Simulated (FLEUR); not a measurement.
# BiTeBr: equation of state with PBEsol

BiTeBr:

```xyz
3
Lattice="4.3096 0.0000 0.0000 -2.1548 3.7322 0.0000 0.0000 0.0000 6.8078" Properties=species:S:1:pos:R:3 pbc="T T T"
Bi    0.0000    0.0000    0.0419
Te    0.0000    2.4882    1.7764
Br    2.1548    1.2441    4.9896
```

The cell is a database's computed one.

```
Program                  : FLEUR MaX-R8.1 (later development tree)
Task                     : equation of state
Functional               : PBEsol
Potentials or basis      : all-electron
Basis                    : FLAPW
Kmax                     : 4.1 1/bohr
k mesh                   : 7 × 7 × 4
Occupations              : fermi-dirac, width 0.05 eV
Spin                     : no spin polarisation
Gmax                     : 12.7 1/bohr
Muffin-tin radii         : Bi 2.66, Te 2.44, Br 2.61 bohr
lmax                     : Bi 10, Te 10, Br 10
lnonsphr                 : Bi 10, Te 10, Br 10
Local orbitals a species : Bi 5, Te 6, Br 5
```

* Equilibrium volume: 35.56 Å³/atom
* Bulk modulus at fixed shape and positions: 43 GPa
* Pressure derivative of the bulk modulus: 4.6

Energy against volume, from the lowest point:
| volume (Å³/atom) | energy (meV/atom) |
| --- | --- |
| 34.310 | 6.13 |
| 35.040 | 0.87 |
| 35.770 | 0.00 |
| 36.500 | 3.00 |
| 37.230 | 9.46 |
| 37.960 | 18.99 |
| 38.690 | 31.29 |

Caveat: the cell was scaled at fixed shape and fractional positions, which overstates the stiffness of a crystal with free parameters, most of all of layers and chains; this functional lacks dispersion, which binds the layers, so the pressure and a relaxed spacing across them are unreliable.
